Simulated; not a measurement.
**Pressure against volume: LiAg**

Space group Pm-3m (No. 221). a = 3.168 Å, b = 3.168 Å, c = 3.168 Å, α = 90.00°, β = 90.00°, γ = 90.00°
```json
{"atom": "Li", "site": "1a", "symmetry": "m-3m", "x": "0.0000", "y": "0.0000", "z": "0.0000"}
{"atom": "Ag", "site": "1b", "symmetry": "m-3m", "x": "0.5000", "y": "0.5000", "z": "0.5000"}
```

The runs use the primitive cell with vectors (3.168, 0.000, 0.000), (0.000, 3.168, 0.000), (0.000, 0.000, 3.168) Å, to which the k mesh refers.

The structure is cubic, space group Pm-3m (No. 221). Conventional cell: a = 3.168 Å, b = 3.168 Å, c = 3.168 Å, α = 90.00°, β = 90.00°, γ = 90.00°. Li (site symmetry m-3m) has 8 Ag at 2.74 Å as nearest neighbours. Around Ag (site symmetry m-3m) lie 8 Li at 2.74 Å.

The cell is COD entry 9008815, as deposited and not checked against the literature; nothing was relaxed.

Methods: DFT, PBE, all-electron LAPW, scalar-relativistic; DFT, PBE, PAW with the program's default frozen-core files, scalar-relativistic.

For LAPW: a Γ-centred 13×13×13 k mesh, Fermi–Dirac smearing of 0.05 eV, basis error target 0.5 meV/atom, no spin polarisation. PAW takes a cutoff of 420 eV at this cell. The runs share mesh, smearing and spin set-up. Plane-wave (PAW) pressures include the program's estimate of the Pulay term.

The cell above is scaled evenly, with fractional coordinates and shape held.

Q: Estimate the equilibrium volume and bulk modulus that LAPW (all electrons) gives for this fixed shape.

A: V0 = 16.04 Å³/atom, B0 = 42 GPa, B0′ = 4.8, from a third-order Birch–Murnaghan fit to these pressures:
```json
{"V/V(cell)": "0.9405", "V (Å³/atom)": "14.951", "P, LAPW (GPa)": "3.49", "P, PAW (GPa)": "3.49"}
{"V/V(cell)": "0.9700", "V (Å³/atom)": "15.420", "P, LAPW (GPa)": "1.82", "P, PAW (GPa)": "1.82"}
{"V/V(cell)": "1.0000", "V (Å³/atom)": "15.897", "P, LAPW (GPa)": "0.39", "P, PAW (GPa)": "0.38"}
{"V/V(cell)": "1.0300", "V (Å³/atom)": "16.374", "P, LAPW (GPa)": "-0.81", "P, PAW (GPa)": "-0.82"}
{"V/V(cell)": "1.0600", "V (Å³/atom)": "16.851", "P, LAPW (GPa)": "-1.83", "P, PAW (GPa)": "-1.83"}
```

PAW's V0 lies -0.01 % from the all-electron value and its B0 0.1 %. Symmetry fixes shape and coordinates here, so this is the relaxed modulus.

Run times: 10 timed runs behind this (inputs of 2 atoms) took 3.5 to 16 s of wall time each (median 9.9 s), on one thread (processor not recorded). The program was a development build.
